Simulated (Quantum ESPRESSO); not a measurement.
# HfS2 (P-3m1) in Quantum ESPRESSO: further runs, part 2 of 5

Quantum ESPRESSO 7.5. Earlier steps stand in the parts before.

## 3. Phonons, BLYP

Contents of pw.in:

```
&CONTROL
  calculation = 'scf'
  prefix = 'pwscf'
  outdir = './tmp'
  pseudo_dir = './pseudo'
  tprnfor = .true.
  tstress = .true.
  disk_io = 'low'
/
&SYSTEM
  ibrav = 0
  nat = 3
  ntyp = 2
  ecutwfc = 58
  nbnd = 19
  input_dft = 'blyp'
  occupations = 'smearing'
  smearing = 'fd'
  degauss = 0.00367493
/
&ELECTRONS
  conv_thr = 6d-10
  electron_maxstep = 120
  mixing_beta = 0.5
/
ATOMIC_SPECIES
Hf   178.4900 Hf.upf
S     32.0600 S.upf
CELL_PARAMETERS angstrom
   3.6396641800    0.0000000000    0.0000000000
  -1.8198320900    3.1520416411    0.0000000000
   0.0000000000    0.0000000000    6.0555624700
ATOMIC_POSITIONS crystal
Hf     0.0000000000    0.0000000000    0.0000000000
S      0.3333333333    0.6666666667    0.2360479500
S      0.6666666667    0.3333333333    0.7639520500
K_POINTS automatic
6 6 4 0 0 1
```

Contents of relax.in:

```
&CONTROL
  calculation = 'relax'
  prefix = 'pwscf'
  outdir = './tmp'
  pseudo_dir = './pseudo'
  tprnfor = .true.
  tstress = .true.
  disk_io = 'low'
  nstep = 40
  forc_conv_thr = 0.0001
  etot_conv_thr = 1d-06
/
&SYSTEM
  ibrav = 0
  nat = 3
  ntyp = 2
  ecutwfc = 58
  nbnd = 19
  input_dft = 'blyp'
  occupations = 'smearing'
  smearing = 'fd'
  degauss = 0.00367493
/
&ELECTRONS
  conv_thr = 6d-10
  electron_maxstep = 120
  mixing_beta = 0.5
/
&IONS
  ion_dynamics = 'bfgs'
/
ATOMIC_SPECIES
Hf   178.4900 Hf.upf
S     32.0600 S.upf
CELL_PARAMETERS angstrom
   3.6396641800    0.0000000000    0.0000000000
  -1.8198320900    3.1520416411    0.0000000000
   0.0000000000    0.0000000000    6.0555624700
ATOMIC_POSITIONS crystal
Hf     0.0000000000    0.0000000000    0.0000000000
S      0.3333333333    0.6666666667    0.2360479500
S      0.6666666667    0.3333333333    0.7639520500
K_POINTS automatic
6 6 4 0 0 1
```

Contents of scf2.in:

```
&CONTROL
  calculation = 'scf'
  prefix = 'pwscf'
  outdir = './tmp'
  pseudo_dir = './pseudo'
  tprnfor = .true.
  tstress = .true.
  disk_io = 'low'
/
&SYSTEM
  ibrav = 0
  nat = 3
  ntyp = 2
  ecutwfc = 58
  nbnd = 19
  input_dft = 'blyp'
  occupations = 'fixed'
/
&ELECTRONS
  conv_thr = 1d-13
  electron_maxstep = 120
  mixing_beta = 0.5
  startingpot = 'file'
  startingwfc = 'file'
/
ATOMIC_SPECIES
Hf   178.4900 Hf.upf
S     32.0600 S.upf
CELL_PARAMETERS angstrom
   3.6396641800    0.0000000000    0.0000000000
  -1.8198320900    3.1520416411    0.0000000000
   0.0000000000    0.0000000000    6.0555624700
ATOMIC_POSITIONS crystal
Hf     0.0000000000    0.0000000000    0.0000000000
S      0.3333333333    0.6666666667    0.2415432957
S      0.6666666667    0.3333333333    0.7584567043
K_POINTS automatic
6 6 4 0 0 1
```

Contents of ph.in:

```
phonons of HfS2
&INPUTPH
  prefix = 'pwscf'
  outdir = './tmp'
  tr2_ph = 1d-16
  fildyn = 'dyn'
  niter_ph = 60
  alpha_mix(1) = 0.7
  epsil = .true.
/
0.0000000000 0.0000000000 0.0000000000
```

Contents of dynmat.in:

```
&INPUT
  fildyn = 'dyn'
  asr = 'crystal'
  lperm = .true.
  filout = 'dynmat.disp'
  fileig = 'dynmat.eig'
/
```

Contents of dynmat_lo.in:

```
&INPUT
  fildyn = 'dyn'
  asr = 'crystal'
  filout = 'dynmat_lo.disp'
  fileig = 'dynmat_lo.eig'
  q(1) = 0
  q(2) = 0
  q(3) = 1
/
```

Potentials or basis: PseudoDojo 0.4.1 SR PBE standard.

Run with:

```console
> OMP_NUM_THREADS=1 pw.x -in pw.in > pw.out
> OMP_NUM_THREADS=1 pw.x -in relax.in > relax.out
> OMP_NUM_THREADS=1 pw.x -in scf2.in > scf2.out
> OMP_NUM_THREADS=1 ph.x -in ph.in > ph.out
> OMP_NUM_THREADS=1 dynmat.x -in dynmat.in > dynmat.out
> OMP_NUM_THREADS=1 dynmat.x -in dynmat_lo.in > dynmat_lo.out
```

pw.out:

```text
This program is part of the open-source Quantum ESPRESSO suite
     for quantum simulation of materials; please cite
         "P. Giannozzi et al., J. Phys.:Condens. Matter 21 395502 (2009);
         "P. Giannozzi et al., J. Phys.:Condens. Matter 29 465901 (2017);
         "P. Giannozzi et al., J. Chem. Phys. 152 154105 (2020);
     in publications or presentations arising from this work. More details at

     IMPORTANT: XC functional enforced from input :
     Exchange-correlation= BLYP
                           (   1   3   1   3   0   0   0)
     Any further DFT definition will be discarded
     Please, verify this is what you really want

     Message from routine setup:
     using ibrav=0 with symmetry is DISCOURAGED, use correct ibrav instead

     G-vector sticks info
     --------------------
     sticks:   dense  smooth     PW     G-vecs:    dense   smooth      PW
     Sum         757     757    223                27991    27991    4453

     Using Slab Decomposition

     bravais-lattice index     =            0
     lattice parameter (alat)  =       6.8780  a.u.
     unit-cell volume          =     468.8181 (a.u.)^3
     number of atoms/cell      =            3
     number of atomic types    =            2
     number of electrons       =        24.00
     number of Kohn-Sham states=           19
     kinetic-energy cutoff     =      58.0000  Ry
     charge density cutoff     =     232.0000  Ry
     scf convergence threshold =      6.0E-10
     mixing beta               =       0.5000
     number of iterations used =            8  plain     mixing
     Exchange-correlation= BLYP
                           (   1   3   1   3   0   0   0)

     celldm(1)=   6.877968  celldm(2)=   0.000000  celldm(3)=   0.000000
     celldm(4)=   0.000000  celldm(5)=   0.000000  celldm(6)=   0.000000

     crystal axes: (cart. coord. in units of alat)
               a(1) = (   1.000000   0.000000   0.000000 )
               a(2) = (  -0.500000   0.866025   0.000000 )
               a(3) = (   0.000000   0.000000   1.663770 )

     reciprocal axes: (cart. coord. in units 2 pi/alat)
               b(1) = (  1.000000  0.577350 -0.000000 )
               b(2) = (  0.000000  1.154701  0.000000 )
               b(3) = (  0.000000 -0.000000  0.601045 )
[... 64 lines left out ...]

     Initial potential from superposition of free atoms

     starting charge      23.9981, renormalised to      24.0000
     Starting wfcs are   18 randomized atomic wfcs +    1 random wfcs

     Self-consistent Calculation

     iteration #  1     ecut=    58.00 Ry     beta= 0.50
     Davidson diagonalization with overlap
     ethr =  1.00E-02,  avg # of iterations =  5.2

     total energy              =    -156.77771599 Ry
     estimated scf accuracy    <       0.25255133 Ry
[... 19 lines left out ...]
     total energy              =    -156.85237964 Ry
     estimated scf accuracy    <       0.00089681 Ry

     iteration #  5     ecut=    58.00 Ry     beta= 0.50
     Davidson diagonalization with overlap
     c_bands:  1 eigenvalues not converged
     ethr =  3.74E-06,  avg # of iterations =  5.7

     total energy              =    -156.85248049 Ry
     estimated scf accuracy    <       0.00009258 Ry

     iteration #  6     ecut=    58.00 Ry     beta= 0.50
     Davidson diagonalization with overlap
     ethr =  3.86E-07,  avg # of iterations =  2.5
[... 25 lines left out ...]
     iteration # 10     ecut=    58.00 Ry     beta= 0.50
     Davidson diagonalization with overlap
     ethr =  2.87E-11,  avg # of iterations =  3.8

     End of self-consistent calculation

          k = 0.0000 0.0000 0.0751 (  3489 PWs)   bands (ev):

   -54.9611 -23.6048 -23.5086 -23.5086  -5.8191  -4.2527   2.7511   4.3738
     4.3738   6.8360   7.0664   7.0664   9.1200   9.1200   9.8673  12.7015
    12.7015  12.9576  13.3230
[... 27 lines left out ...]
   -54.9565 -23.6490 -23.5769 -23.5404  -4.8472  -4.3634   2.9774   3.7025
     4.6238   4.8833   6.0869   6.4905   8.5179  10.7534  11.1188  12.6074
    12.8058  13.9640  14.3197

          k = 0.0000-0.5774 0.0751 (  3500 PWs)   bands (ev):

   -54.9550 -23.6946 -23.5676 -23.5509  -4.6533  -4.1928   2.4107   4.2513
     4.6553   4.8005   5.5485   5.9397   8.4680  11.0925  11.1368  13.3388
    13.4454  14.0745  14.8772

          k = 0.0000-0.5774 0.2254 (  3492 PWs)   bands (ev):

   -54.9550 -23.6946 -23.5677 -23.5509  -4.6933  -4.1386   2.3481   3.9463
     4.5809   4.8548   6.0643   6.1353   8.3677  11.0846  11.1617  13.1231
    13.1447  13.8624  14.4967

          k = 0.1667 0.2887 0.0751 (  3488 PWs)   bands (ev):
[... 55 lines left out ...]
   -54.9565 -23.6490 -23.5769 -23.5404  -4.7759  -4.4510   3.1224   3.7361
     4.6679   4.9546   6.0019   6.0364   8.5838  10.7705  10.9465  12.9941
    13.1067  13.9584  14.8779

          k =-0.1667 0.4811-0.0751 (  3488 PWs)   bands (ev):

   -54.9550 -23.6705 -23.5760 -23.5673  -4.5239  -4.3381   2.9014   3.9417
     4.5771   4.8681   5.1067   5.7299   9.3755  10.5676  11.0819  12.6064
    13.8374  14.5243  15.5968

          k =-0.1667 0.4811-0.2254 (  3496 PWs)   bands (ev):

   -54.9550 -23.6704 -23.5760 -23.5674  -4.5453  -4.3119   2.8511   3.7321
     4.5942   4.9957   5.2516   5.8866   9.2556  10.4938  11.1041  12.6221
    13.9996  14.3812  14.9209

     the Fermi energy is     7.7183 ev

!    total energy              =    -156.85250689 Ry
     estimated scf accuracy    <          9.5E-11 Ry
     smearing contrib. (-TS)   =      -0.00000002 Ry
     internal energy E=F+TS    =    -156.85250686 Ry

     The total energy is F=E-TS. E is the sum of the following terms:
     one-electron contribution =     -60.01352811 Ry
     hartree contribution      =      37.09357396 Ry
     xc contribution           =     -40.81581221 Ry
     ewald contribution        =     -93.11674049 Ry

     convergence has been achieved in  10 iterations

     Forces acting on atoms (cartesian axes, Ry/au):

     atom    1 type  1   force =     0.00000000    0.00000000    0.00000000
     atom    2 type  2   force =     0.00000000    0.00000000    0.01643136
     atom    3 type  2   force =     0.00000000    0.00000000   -0.01643136

     Total force =     0.023237     Total SCF correction =     0.000014

     Computing stress (Cartesian axis) and pressure

          total   stress  (Ry/bohr**3)                   (kbar)     P=       55.84
   0.00040448  -0.00000000   0.00000000           59.50       -0.00        0.00
  -0.00000000   0.00040448   0.00000000           -0.00       59.50        0.00
   0.00000000   0.00000000   0.00032979            0.00        0.00       48.51

=------------------------------------------------------------------------------=
   JOB DONE.
=------------------------------------------------------------------------------=
```

Wall time 15 min (1 thread of Arm Neoverse V1, shared host); peak memory 0.09 GiB.

What came out:

- Free energy: -2134.1011 eV
- Pressure after relaxing: 3.7 GPa
- Electronic dielectric tensor (diagonal): 11.42, 11.42, 4.75
- Born charges (mean of the diagonal): Hf +5.47; S -2.85 e
- Highest phonon frequency at Γ, LO-TO splitting left out: 326 cm⁻¹
- Static dielectric tensor (diagonal): 61.14, 61.14, 5.32

Stress tensor (GPa, compression positive):
```
4.40 0.00 0.00
0.00 4.40 0.00
0.00 0.00 2.34
```

Step by step:
```
step  energy change (eV)  largest force (eV/Å)  pressure (GPa)
   1              0.0000                0.4225            5.58
   2             -0.0064                0.3110            5.08
   3             -0.0112                0.1893            4.54
   4             -0.0140                0.0085            3.75
   5             -0.0140                0.0001            3.71
```

Final structure:
```
Hf S
1.0
     3.63966    0.00000    0.00000
    -1.81983    3.15204    0.00000
     0.00000    0.00000    6.05556
Hf S
1 2
Direct
  0.00000 0.00000 0.00000
  0.33333 0.66667 0.24154
  0.66667 0.33333 0.75846
```

Levels at points of the mesh, in eV from the valence-band top:
| k point | band 8 | band 9 | band 10 | band 11 | band 12 | band 13 | band 14 | band 15 | band 16 | band 17 |
| --- | --- | --- | --- | --- | --- | --- | --- | --- | --- | --- |
| (0.00, 0.00, 0.12) | -2.58 | -2.58 | -0.25 | 0.00 | 0.00 | 2.04 | 2.04 | 2.67 | 5.43 | 5.43 |

Phonon frequencies in cm⁻¹ (negative: imaginary):
```csv
q point,frequencies
"(0.000, 0.000, 0.000)",9 9 9 128 128 250 250 300 326
```

Electronic dielectric tensor:
```
11.42  0.00  0.00
 0.00 11.42  0.00
 0.00  0.00  4.75
```

Born effective charge tensors (e):
atom 1, Hf
```
7.28 0.00 0.00
0.00 7.28 0.00
0.00 0.00 1.85
```
atom 2, S
```
-3.81  0.00  0.00
 0.00 -3.81  0.00
 0.00  0.00 -0.92
```
atom 3, S
```
-3.81  0.00  0.00
 0.00 -3.81  0.00
 0.00  0.00 -0.92
```

Optical modes at Γ, degenerate ones joined, polar ones without the macroscopic field:
```csv
cm⁻¹,components,symmetry,active in,"IR intensity, summed ((D/Å)²/amu)"
128,2,Eu,IR,53.47
250,2,Eg,Raman,0.00
300,1,A2u,IR,1.67
326,1,A1g,Raman,0.00
```

Zone-centre frequencies without and with the macroscopic field along z (cm⁻¹):
```
                optical modes in rising order
       without        128 128 250 250 300 326
with the field        128 128 250 250 318 326
```

Static dielectric tensor, electrons and zone-centre modes:
```
61.14  0.00  0.00
 0.00 61.14  0.00
 0.00  0.00  5.32
```

Caveat: the mesh is thin for the dielectric tensor, Born charges and intensities, which usually come out too large; the potentials were made for another functional, which shifts forces and pressure; the cell is more than 3 GPa from zero pressure, which shifts response properties; the Born charges break their sum rule by 0.23 e, a sign of too thin a mesh; this functional lacks dispersion, which binds the layers, so the pressure and a relaxed spacing across them are unreliable. Spin-orbit coupling is left out, which matters for the levels of Hf.

[end of part 2 of 5]
